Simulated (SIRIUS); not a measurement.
# SbAs (R3m) in SIRIUS: notebook

One crystal, SbAs, is run at these levels: RPBE; tasks: equation of state.

All numbers are computed with SIRIUS 7.12.0; they aren't measurements. Logs are shortened: lines on timing, memory, paths and dates and some standing lists are left out, and cuts for length are marked. The log counts tension as positive stress, the text compression.

## 1. The crystal as given

The structure is trigonal, space group R3m (No. 160). The conventional cell has a = 4.065 Å, b = 4.065 Å, c = 11.150 Å, α = 90.00°, β = 90.00°, γ = 120.00°. Sb (site symmetry 3m) has 3 As at 2.73 Å as nearest neighbours. Around As (site symmetry 3m) lie 3 Sb at 2.73 Å.

The cell is a database's computed one.

## 2. Equation of state, RPBE, 25.00 Å³/atom (volume scaled by 0.94)

sirius.json

```json
{
  "control": {
    "processing_unit": "cpu",
    "std_evp_solver_name": "lapack",
    "gen_evp_solver_name": "lapack",
    "verbosity": 2,
    "print_forces": false,
    "ortho_rf": true,
    "use_second_variation": true,
    "rmt_max": 3.0,
    "num_bands_to_print": 24,
    "save_wf": true
  },
  "parameters": {
    "electronic_structure_method": "full_potential_lapwlo",
    "xc_functionals": ["XC_GGA_X_RPBE", "XC_GGA_C_PBE"],
    "core_relativity": "dirac",
    "valence_relativity": "iora",
    "num_fv_states": 30,
    "smearing": "fermi_dirac",
    "smearing_width": 0.0018374661,
    "pw_cutoff": 20,
    "gk_cutoff": 3.5,
    "lmax_apw": 10,
    "lmax_rho": 8,
    "lmax_pot": 8,
    "num_mag_dims": 0,
    "auto_rmt": 0,
    "ngridk": [8, 8, 8],
    "shiftk": [0, 0, 0],
    "num_dft_iter": 80,
    "energy_tol": 1e-07,
    "density_tol": 1e-05,
    "use_symmetry": true
  },
  "settings": {"tol_ne": 1e-10},
  "iterative_solver": {"type": "exact"},
  "mixer": {"type": "anderson", "beta": 0.5, "max_history": 8},
  "unit_cell": {
    "lattice_vectors": [
      [3.762857651, 2.1724868778, 6.879971535],
      [-3.762857651, 2.1724868778, 6.879971535],
      [0.0, -4.3449737555, 6.879971535]
    ],
    "atom_types": ["As", "Sb"],
    "atom_files": {"As": "As.json", "Sb": "Sb.json"},
    "atoms": {"As": [[0.22910041, 0.22910041, 0.22910041]], "Sb": [[0.77090159, 0.77090159, 0.77090159]]}
  }
}
```

As.json

```json
{
  "name": "arsenic",
  "symbol": "As",
  "number": 33,
  "mass": 74.9216,
  "rmin": 1e-06,
  "rmt": 2.4,
  "nrmt": 800,
  "rinf": 15.07,
  "core": "1s2s2p",
  "valence": [
    {"basis": [{"enu": 0.02, "dme": 0, "n": 0, "auto": 0}, {"enu": 0.02, "dme": 1, "n": 0, "auto": 0}]},
    {"l": 0, "n": 1, "basis": [{"enu": -0.0014, "dme": 0, "n": 0, "auto": 0}]},
    {"l": 1, "n": 2, "basis": [{"enu": 0.12, "dme": 0, "n": 0, "auto": 0}]},
    {"l": 2, "n": 3, "basis": [{"enu": 0.12, "dme": 0, "n": 0, "auto": 0}]},
    {"l": 3, "n": 4, "basis": [{"enu": 0.12, "dme": 0, "n": 0, "auto": 0}]}
  ],
  "lo": [
    {
      "l": 0,
      "basis": [{"enu": -0.0014, "dme": 0, "n": 0, "auto": 0}, {"enu": -0.0014, "dme": 1, "n": 0, "auto": 0}]
    },
    {
      "l": 0,
      "basis": [{"enu": -0.0014, "dme": 1, "n": 0, "auto": 0}, {"enu": -0.0014, "dme": 2, "n": 0, "auto": 0}]
    },
    {
      "l": 0,
      "basis": [{"enu": -6.6308, "dme": 0, "n": 3, "auto": 1}, {"enu": -6.6308, "dme": 1, "n": 3, "auto": 1}]
    },
    {
      "l": 0,
      "basis": [{"enu": -0.0014, "dme": 0, "n": 0, "auto": 0}, {"enu": 2.0819, "dme": 0, "n": 0, "auto": 0}]
    },
    {"l": 1, "basis": [{"enu": 0.12, "dme": 0, "n": 0, "auto": 0}, {"enu": 0.12, "dme": 1, "n": 0, "auto": 0}]},
    {
      "l": 1,
      "basis": [{"enu": -4.5809, "dme": 0, "n": 3, "auto": 1}, {"enu": -4.5809, "dme": 1, "n": 3, "auto": 1}]
    },
    {
      "l": 1,
      "basis": [{"enu": -4.5809, "dme": 1, "n": 3, "auto": 1}, {"enu": 0.12, "dme": 0, "n": 0, "auto": 0}]
    },
    {"l": 1, "basis": [{"enu": 0.12, "dme": 0, "n": 0, "auto": 0}, {"enu": 3.3144, "dme": 0, "n": 0, "auto": 0}]},
    {"l": 2, "basis": [{"enu": 0.12, "dme": 0, "n": 0, "auto": 0}, {"enu": 0.12, "dme": 1, "n": 0, "auto": 0}]},
    {
      "l": 2,
      "basis": [{"enu": -1.1885, "dme": 0, "n": 3, "auto": 1}, {"enu": -1.1885, "dme": 1, "n": 3, "auto": 1}]
    },
    {
      "l": 2,
      "basis": [{"enu": -1.1885, "dme": 1, "n": 3, "auto": 1}, {"enu": 0.12, "dme": 0, "n": 0, "auto": 0}]
    },
    {"l": 2, "basis": [{"enu": 0.12, "dme": 0, "n": 0, "auto": 0}, {"enu": 3.7311, "dme": 0, "n": 0, "auto": 0}]},
    {"l": 3, "basis": [{"enu": 0.12, "dme": 0, "n": 0, "auto": 0}, {"enu": 0.12, "dme": 1, "n": 0, "auto": 0}]},
    {"l": 3, "basis": [{"enu": 0.12, "dme": 0, "n": 0, "auto": 0}, {"enu": 3.1408, "dme": 0, "n": 0, "auto": 0}]}
  ],
  "free_atom": [... radial grid and density of the free atom, the start of the SCF ...]
}
```

Sb.json

```json
{
  "name": "antimony",
  "symbol": "Sb",
  "number": 51,
  "mass": 121.76,
  "rmin": 1e-06,
  "rmt": 2.54,
  "nrmt": 800,
  "rinf": 15.52,
  "core": "1s2s2p3s3p3d",
  "valence": [
    {"basis": [{"enu": 0.02, "dme": 0, "n": 0, "auto": 0}, {"enu": 0.02, "dme": 1, "n": 0, "auto": 0}]},
    {"l": 0, "n": 1, "basis": [{"enu": 0.0219, "dme": 0, "n": 0, "auto": 0}]},
    {"l": 1, "n": 2, "basis": [{"enu": 0.12, "dme": 0, "n": 0, "auto": 0}]},
    {"l": 2, "n": 3, "basis": [{"enu": 0.12, "dme": 0, "n": 0, "auto": 0}]},
    {"l": 3, "n": 4, "basis": [{"enu": 0.12, "dme": 0, "n": 0, "auto": 0}]}
  ],
  "lo": [
    {
      "l": 0,
      "basis": [{"enu": 0.0219, "dme": 0, "n": 0, "auto": 0}, {"enu": 0.0219, "dme": 1, "n": 0, "auto": 0}]
    },
    {
      "l": 0,
      "basis": [{"enu": -5.137, "dme": 0, "n": 4, "auto": 1}, {"enu": -5.137, "dme": 1, "n": 4, "auto": 1}]
    },
    {
      "l": 0,
      "basis": [{"enu": -5.137, "dme": 1, "n": 4, "auto": 1}, {"enu": 0.0219, "dme": 0, "n": 0, "auto": 0}]
    },
    {
      "l": 0,
      "basis": [{"enu": 0.0219, "dme": 0, "n": 0, "auto": 0}, {"enu": 2.502, "dme": 0, "n": 0, "auto": 0}]
    },
    {"l": 1, "basis": [{"enu": 0.12, "dme": 0, "n": 0, "auto": 0}, {"enu": 0.12, "dme": 1, "n": 0, "auto": 0}]},
    {
      "l": 1,
      "basis": [{"enu": -3.425, "dme": 0, "n": 4, "auto": 1}, {"enu": -3.425, "dme": 1, "n": 4, "auto": 1}]
    },
    {"l": 1, "basis": [{"enu": -3.425, "dme": 1, "n": 4, "auto": 1}, {"enu": 0.12, "dme": 0, "n": 0, "auto": 0}]},
    {"l": 1, "basis": [{"enu": 0.12, "dme": 0, "n": 0, "auto": 0}, {"enu": 2.972, "dme": 0, "n": 0, "auto": 0}]},
    {"l": 2, "basis": [{"enu": 0.12, "dme": 0, "n": 0, "auto": 0}, {"enu": 0.12, "dme": 1, "n": 0, "auto": 0}]},
    {
      "l": 2,
      "basis": [{"enu": -0.9318, "dme": 0, "n": 4, "auto": 1}, {"enu": -0.9318, "dme": 1, "n": 4, "auto": 1}]
    },
    {
      "l": 2,
      "basis": [{"enu": -0.9318, "dme": 1, "n": 4, "auto": 1}, {"enu": 0.12, "dme": 0, "n": 0, "auto": 0}]
    },
    {"l": 2, "basis": [{"enu": 0.12, "dme": 0, "n": 0, "auto": 0}, {"enu": 3.344, "dme": 0, "n": 0, "auto": 0}]},
    {"l": 3, "basis": [{"enu": 0.12, "dme": 0, "n": 0, "auto": 0}, {"enu": 0.12, "dme": 1, "n": 0, "auto": 0}]},
    {"l": 3, "basis": [{"enu": 0.12, "dme": 0, "n": 0, "auto": 0}, {"enu": 2.817, "dme": 0, "n": 0, "auto": 0}]}
  ],
  "free_atom": [... radial grid and density of the free atom, the start of the SCF ...]
}
```

sirius_start.json

```json
{
  "control": {
    "processing_unit": "cpu",
    "std_evp_solver_name": "lapack",
    "gen_evp_solver_name": "lapack",
    "verbosity": 1,
    "print_forces": false,
    "ortho_rf": true,
    "use_second_variation": true,
    "rmt_max": 3.0,
    "num_bands_to_print": 24,
    "save_wf": false
  },
  "parameters": {
    "electronic_structure_method": "full_potential_lapwlo",
    "xc_functionals": ["XC_LDA_X", "XC_LDA_C_PW"],
    "core_relativity": "dirac",
    "valence_relativity": "iora",
    "num_fv_states": 30,
    "smearing": "fermi_dirac",
    "smearing_width": 0.0055123983,
    "pw_cutoff": 20,
    "gk_cutoff": 2.8,
    "lmax_apw": 10,
    "lmax_rho": 8,
    "lmax_pot": 8,
    "num_mag_dims": 0,
    "auto_rmt": 0,
    "ngridk": [3, 3, 3],
    "shiftk": [0, 0, 0],
    "num_dft_iter": 30,
    "energy_tol": 0.01,
    "density_tol": 0.05,
    "use_symmetry": true
  },
  "settings": {"tol_ne": 1e-10},
  "iterative_solver": {"type": "exact"},
  "mixer": {"type": "anderson", "beta": 0.5, "max_history": 8},
  "unit_cell": {
    "lattice_vectors": [
      [3.762857651, 2.1724868778, 6.879971535],
      [-3.762857651, 2.1724868778, 6.879971535],
      [0.0, -4.3449737555, 6.879971535]
    ],
    "atom_types": ["As", "Sb"],
    "atom_files": {"As": "As.json", "Sb": "Sb.json"},
    "atoms": {"As": [[0.22910041, 0.22910041, 0.22910041]], "Sb": [[0.77090159, 0.77090159, 0.77090159]]}
  }
}
```

Potentials or basis: all-electron FP-LAPW, apw+lo standard.

The run is started by

```console
> OMP_NUM_THREADS=1 sirius.scf --input=sirius_start.json --output=start.json
> OMP_NUM_THREADS=1 sirius.scf --input=sirius.json --output=output.json --task=1
```

The program printed:

```text
[info] SIRIUS version : 7.12.0
[info] number of MPI ranks           : 1
[info] MPI grid                      : 1 1
[info] maximum number of OMP threads : 1
[fft] FFT context for density and potential
[fft] =====================================
[fft]   plane wave cutoff                     : 20
[fft]   grid size                             : 54 54 54   total : 157464
[fft]   grid limits                           : -26 27   -26 27   -26 27
[fft]   number of G-vectors within the cutoff : 45517
[fft]   number of G-shells                    : 4161
[fft] FFT context for coarse grid
[fft] =====================================
[fft]   plane wave cutoff                     : 7
[fft]   grid size                             : 24 24 24   total : 13824
[fft]   grid limits                           : -11 12   -11 12   -11 12
[fft]   number of G-vectors within the cutoff : 1923
[fft]   number of G-shells                    : 209
[unit cell] lattice vectors
[unit cell]   a1 :       3.7628576510      2.1724868778      6.8799715350
[unit cell]   a2 :      -3.7628576510      2.1724868778      6.8799715350
[unit cell]   a3 :       0.0000000000     -4.3449737555      6.8799715350
[unit cell] reciprocal lattice vectors
[unit cell]   b1 :       0.8348954292      0.4820271008      0.3044191523
[unit cell]   b2 :      -0.8348954292      0.4820271008      0.3044191523
[unit cell]   b3 :      -0.0000000000     -0.9640542016      0.3044191523
[unit cell] unit cell volume :       337.45264997 [a.u.^3]
[unit cell] 1/sqrt(omega)    :         0.05443692
[unit cell] MT volume        :       126.54780896 (37.50%)
[unit cell] IT volume        :       210.90484101 (62.50%)
[unit cell] number of atom types : 2
[unit cell] type id : 0 symbol : As mt_radius :   2.400000 num_atoms : 1
[unit cell] type id : 1 symbol : Sb mt_radius :   2.540000 num_atoms : 1
[unit cell] total number of atoms : 2
[unit cell] number of symmetry classes : 2
[unit cell] atom id  type id  class id             position                      vector_field
[... 421 lines left out ...]
[diagonalize] ik:   61   -6.581369   -5.072961   -4.496993   -4.496993   -4.496528   -3.343956   -3.343955   -3.342866   -1.077622   -1.077606   -1.077164   -1.077153   -1.076922   -0.837959   -0.837677   -0.836675   -0.836575   -0.836170   -0.200376   -0.086718    0.058488    0.145859    0.190717    0.332822
[diagonalize] ik:   62   -6.581369   -5.072961   -4.496993   -4.496993   -4.496528   -3.343955   -3.343954   -3.342866   -1.077619   -1.077614   -1.077155   -1.077152   -1.076928   -0.837914   -0.837822   -0.836588   -0.836539   -0.836251   -0.216776   -0.092323    0.128697    0.164974    0.222388    0.297308
[diagonalize] ik:   63   -6.581369   -5.072961   -4.496993   -4.496993   -4.496528   -3.343955   -3.343954   -3.342866   -1.077622   -1.077607   -1.077161   -1.077150   -1.076922   -0.837938   -0.837727   -0.836650   -0.836557   -0.836190   -0.204411   -0.088640    0.080831    0.122929    0.238084    0.272341
[diagonalize] ik:   64   -6.581369   -5.072961   -4.496993   -4.496993   -4.496528   -3.343955   -3.343955   -3.342866   -1.077622   -1.077622   -1.077154   -1.077154   -1.076934   -0.837898   -0.837898   -0.836541   -0.836541   -0.836291   -0.221125   -0.098907    0.188663    0.188663    0.231298    0.272381
[generate_core_charge_density] atom class : 0
[generate_core_charge_density]   n,l,k : 1 0 1  energy :        -430.21700112
[generate_core_charge_density]   n,l,k : 2 0 1  energy :         -54.21299087
[generate_core_charge_density]   n,l,k : 2 1 1  energy :         -48.38167561
[generate_core_charge_density]   n,l,k : 2 1 2  energy :         -47.03781819
[generate_core_charge_density] atom class : 1
[generate_core_charge_density]   n,l,k : 1 0 1  energy :       -1112.68773525
[generate_core_charge_density]   n,l,k : 2 0 1  energy :        -168.94331985
[generate_core_charge_density]   n,l,k : 2 1 1  energy :        -158.00790857
[generate_core_charge_density]   n,l,k : 2 1 2  energy :        -148.75342050
[generate_core_charge_density]   n,l,k : 3 0 1  energy :         -32.81050870
[generate_core_charge_density]   n,l,k : 3 1 1  energy :         -28.34401680
[... 26 lines left out ...]
[find] valence_eval_sum               :     -89.08280537
[find] core_eval_sum                  :   -5142.17744643
[find] kinetic energy                 :    9150.61349574
[find] enuc                           :  -10615.74790945
[find] <rho|V^{XC}>                   :    -332.03216005
[find] <rho|E^{XC}>                   :    -255.14155554
[find] <mag|B^{XC}>                   :       0.00000000
[find] <rho|V^{H}>                    :  -14049.84158749
[find] smearing (-TS)                 :      -0.00009103
[find] SCF correction                 :       0.00006360
[find] Total energy                   :   -8745.19669940 (Ha),  -17490.39339880 (Ry)
[find] Free energy (E-TS)             :   -8745.19679043 (Ha),  -17490.39358087 (Ry)
[find] band gap (eV)                  :       0.00000000
[find] Efermi                         :       0.25939920
[find] iteration : 7, RMS (target) : 6.6275e-06 (1.0000e-05) , energy difference (target) : 8.2055e-08 (1.0000e-07)
[find] converged after 8 SCF iterations!
[find] Charges and magnetic moments
[find] --------------------------------------------------------------------------------
[find] atom      charge    core leakage
[find] --------------------------------------------------------------------------------
[find]    0   31.457687    0.000000e+00
[find]    1   48.833454    2.549771e-11
[find] total core leakage    : 2.54977139e-11
[find] interstitial charge   : 3.708856
[find] total charge          : 83.999998
[find] Energy
[find] --------------------------------------------------------------------------------
[find] valence_eval_sum               :     -89.08280537
[find] core_eval_sum                  :   -5142.17744643
[find] kinetic energy                 :    9150.61349574
[find] enuc                           :  -10615.74790945
[find] <rho|V^{XC}>                   :    -332.03216005
[find] <rho|E^{XC}>                   :    -255.14155554
[find] <mag|B^{XC}>                   :       0.00000000
[find] <rho|V^{H}>                    :  -14049.84158749
[find] smearing (-TS)                 :      -0.00009103
[find] SCF correction                 :       0.00006360
[find] Total energy                   :   -8745.19669940 (Ha),  -17490.39339880 (Ry)
[find] Free energy (E-TS)             :   -8745.19679043 (Ha),  -17490.39358087 (Ry)
[find] band gap (eV)                  :       0.00000000
[find] Efermi                         :       0.25939920
```

It took 74 s on 1 thread of Arm Neoverse V2, shared host; peak memory 0.59 GiB.

Results:

```yaml
Free_energy: -237968.9277 eV
Band_gap_on_the_k_mesh: none (metal or under the smearing width)
All_electrons_inside_the_program's_atomic_spheres: Sb 48.83; As 31.46 (radii As 2.4, Sb 2.54 bohr)
```

[end of part 1 of 4]
